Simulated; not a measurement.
**Bands of NaScO$_{2}$**

```
CELL_PARAMETERS angstrom
1.58129 0.91296 5.38931
-1.58129 0.91296 5.38931
0.00000 -1.82592 5.38931
ATOMIC_POSITIONS crystal
Na 0.50000 0.50000 0.50000
Sc 0.00000 0.00000 0.00000
O 0.73536 0.73536 0.73536
O 0.26464 0.26464 0.26464
```

Atoms are numbered in the order listed.

Structure from Materials Project entry mp-7914 (possibly hypothetical), not relaxed further.

Computed with an electronic-structure code, DFT, r2SCAN, all-electron LAPW, scalar-relativistic.

Numerical set-up: a Γ-centred 10×10×10 k mesh, Fermi–Dirac smearing of 0.02 eV, basis error target 0.5 meV/atom, no spin polarisation.

Points in fractions of the reciprocal vectors of this cell: Γ (0, 0, 0), T (0.5, 0.5, 0.5), H2 (0.814, 0.186, 0.5), H0 (0.5, -0.186, 0.186), L (0.5, 0, 0), S0 (0.343, -0.343, 0), S2 (0.657, 0, 0.343), F (0.5, 0, 0.5). The path joins them by straight lines in the order Γ–T–H2–H0–L–Γ–S0–S2–F; legs that retrace an earlier one aren't tabulated. Energies are in eV from the top of the valence band.

**Question.** List the levels at F between -8 and 6 eV.

**Answer.** -3.44, -2.15, -1.62, -1.28, -0.71, -0.67, 4.55.

**Question.** List the levels at H0 between -8 and 6 eV.

**Answer.** -2.52, -2.44, -2.03, -1.39, -1.18, -0.84, 5.62.

**Question.** List the levels at S0 between -8 and 6 eV.

**Answer.** -2.55, -2.33, -2.11, -1.34, -1.21, -0.88, 5.64.

**Question.** What is the band gap?

**Answer.** 4.55 eV, indirect from Γ to F (0.5, 0, 0.5).

Kohn–Sham gaps of semilocal functionals usually fall short of measured ones.

Timing: the run behind this (4 atoms in its input) took 78 s of wall time on one thread (processor not recorded). The program was a development build.
